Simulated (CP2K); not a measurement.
A run of CP2K 2026.2:

File nis_scf.inp:

```
&GLOBAL
  PROJECT nis_scf
  RUN_TYPE ENERGY_FORCE
  PRINT_LEVEL LOW
&END GLOBAL
&FORCE_EVAL
  METHOD QS
  STRESS_TENSOR ANALYTICAL
  &DFT
    BASIS_SET_FILE_NAME BASIS_MOLOPT
    BASIS_SET_FILE_NAME BASIS_MOLOPT_UZH
    POTENTIAL_FILE_NAME GTH_POTENTIALS
    &MGRID
      CUTOFF 600
      REL_CUTOFF 60
      NGRIDS 4
    &END MGRID
    &QS
      METHOD GPW
      EPS_DEFAULT 1.0E-9
    &END QS
    &KPOINTS
      SCHEME MONKHORST-PACK 7 7 4
      GAMMA_CENTERED T
      SYMMETRY T
      SYMMETRY_BACKEND SPGLIB
    &END KPOINTS
    &SCF
      SCF_GUESS ATOMIC
      EPS_SCF 1.0E-6
      MAX_SCF 100
      ADDED_MOS 20
      CHOLESKY OFF
      EPS_EIGVAL 1.0E-7
      &DIAGONALIZATION ON
        ALGORITHM STANDARD
      &END DIAGONALIZATION
      &MIXING ON
        METHOD BROYDEN_MIXING
        ALPHA 0.4
        BETA 1.5
        NBUFFER 8
      &END MIXING
      &SMEAR ON
        METHOD FERMI_DIRAC
        ELECTRONIC_TEMPERATURE [K] 580.226
      &END SMEAR
    &END SCF
    &XC
      &XC_FUNCTIONAL
        &GGA_X_PBE_SOL
        &END GGA_X_PBE_SOL
        &GGA_C_PBE_SOL
        &END GGA_C_PBE_SOL
      &END XC_FUNCTIONAL
    &END XC
    &PRINT
      &KPOINTS ON
      &END KPOINTS
      &MULLIKEN ON
      &END MULLIKEN
      &MO ON
        ENERGIES T
        OCCUPATION_NUMBERS T
        &EACH
          QS_SCF 0
        &END EACH
        ADD_LAST NUMERIC
      &END MO
      &LOWDIN ON
      &END LOWDIN
      &HIRSHFELD ON
        SHAPE_FUNCTION DENSITY
      &END HIRSHFELD
    &END PRINT
  &END DFT
  &SUBSYS
    &CELL
      A 3.4250000000 0.0000000000 0.0000000000
      B -1.7125000000 2.9661370080 0.0000000000
      C 0.0000000000 0.0000000000 5.3400000000
      PERIODIC XYZ
    &END CELL
    &COORD
      SCALED
      Ni  0.0000000000 0.0000000000 0.5000000000
      Ni  0.0000000000 0.0000000000 0.0000000000
      S   0.6666666667 0.3333333333 0.7500000000
      S   0.3333333333 0.6666666667 0.2500000000
    &END COORD
    &KIND Ni
      BASIS_SET DZVP-MOLOPT-SR-GTH-q18
      POTENTIAL GTH-PBE-q18
    &END KIND
    &KIND S
      BASIS_SET DZVP-MOLOPT-PBE-GTH-q6
      POTENTIAL GTH-PBE-q6
      POTENTIAL_FILE_NAME POTENTIAL_UZH
    &END KIND
    &PRINT
      &ATOMIC_COORDINATES ON
      &END ATOMIC_COORDINATES
      &CELL ON
      &END CELL
    &END PRINT
  &END SUBSYS
  &PRINT
    &FORCES ON
    &END FORCES
    &STRESS_TENSOR ON
    &END STRESS_TENSOR
  &END PRINT
&END FORCE_EVAL
```

Potentials or basis: GTH_POTENTIALS Ni GTH-PBE-q18; POTENTIAL_UZH S GTH-PBE-q6; DZVP-MOLOPT-SR-GTH, DZVP-MOLOPT-PBE-GTH basis.

The run is started by

```bash
$ OMP_NUM_THREADS=1 cp2k.psmp -i nis_scf.inp -o nis_scf.out
```

Hardware: 1 thread of Arm Neoverse V2, with other jobs on the host.

Estimate the wall time of this run.

It took 30 s on 1 thread of Arm Neoverse V2, on a shared host, peak memory 0.35 GiB. Counts: scf iterations 15, k points 24, basis 78, bands 44, force evaluations 1.
